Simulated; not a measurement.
**ZrO₂: B interstitial**

Level of theory: DFT PBE, scalar-relativistic, plane waves, PAW. Settings: 420 eV cutoff, 2×2×2 k-mesh, shifted by half a step, Gaussian smearing of 0.01 eV, collinear spin in charge 0, +2 alone.

Host crystal, relaxed:

```yaml
crystal:
  lattice:
    - [5.32379, 0.00000, 0.00000]
    - [0.00000, 5.09810, 0.00000]
    - [0.00000, 0.00000, 5.12797]
  atoms:
    - { symbol: Zr, position: [0.03060, 0.73424, 0.74990] }
    - { symbol: Zr, position: [0.53060, 0.26576, 0.74990] }
    - { symbol: Zr, position: [0.96940, 0.26576, 0.24990] }
    - { symbol: Zr, position: [0.46940, 0.73424, 0.24990] }
    - { symbol: O, position: [0.22600, 0.46540, 0.50149] }
    - { symbol: O, position: [0.36446, 0.93496, 0.60461] }
    - { symbol: O, position: [0.86446, 0.06504, 0.60461] }
    - { symbol: O, position: [0.72600, 0.53460, 0.50149] }
    - { symbol: O, position: [0.13554, 0.93496, 0.10461] }
    - { symbol: O, position: [0.77400, 0.53460, 0.00149] }
    - { symbol: O, position: [0.63554, 0.06504, 0.10461] }
    - { symbol: O, position: [0.27400, 0.46540, 0.00149] }
```

Supercell of 48 atoms, rows in host cell vectors: 1 -1 -1; -1 -1 1; -1 1 -1. Atoms relax at the host's cell, keeping the symmetry that the supercell leaves at the site. The cell is small, so energies carry finite-size errors of tenths of an eV. The host's Kohn–Sham gap is 3.85 eV. Atoms are taken from and returned to the elements' standard states. Charged cells are corrected for image charges with the computed static dielectric tensor (mean 29.0) and aligned with the host's potential at far atoms (alignment terms reach 0.32 eV). No band-filling term is added, and the Fermi level counts from the host's valence band top.

Defect: B interstitial at (0.167, 0.208, 0.750) of the host cell.

(1) What is the formation energy of the neutral defect?

(2) Does the neutral defect carry a moment, and how do its surroundings relax?

(3) Charges +3, +2, +1, 0 were computed. Which is stable where in the gap?

Answers

(1) 3.92 eV.

(2) It changes the cell's moment by 1.00 μB. The nearest neighbours before are 1 O at 1.85 Å, 1 O at 1.90 Å, 1 O at 1.92 Å, 1 O at 1.93 Å, 1 Zr at 1.96 Å; after relaxation the atoms near the site are 1 O at 1.43 Å, 1 O at 1.49 Å; the largest move is 0.82 Å.

(3) Among the charges computed the stable one is +3 at the valence band top, changing to 0 at 3.14 eV. Other sites of the defect weren't tried. Levels between neighbouring charges: (+3/+2) 3.42 eV, (+2/+1) 3.02 eV, (+1/0) 2.99 eV.

Timing: 8 of the runs behind this (inputs of 2 to 49 atoms) took 0.82 s to 17 min of wall time each (median 1.8 min), on 1 to 8 threads of Arm Neoverse V2 (where recorded). Among them: PBE single point (48 atoms), 19 s on 4 threads; PBE relaxation (4 runs, 49 atoms), 3 to 17 min each on 4 threads. Launch command of the longest: `dft run input.yaml --threads 4 --pin off --max-ram 10240MiB --backend cpu --events-out ev --progress --plain --runs-dir out`. The times give a sense of scale, and aren't a controlled comparison. Some machines were shared with other jobs. The program was a development build.
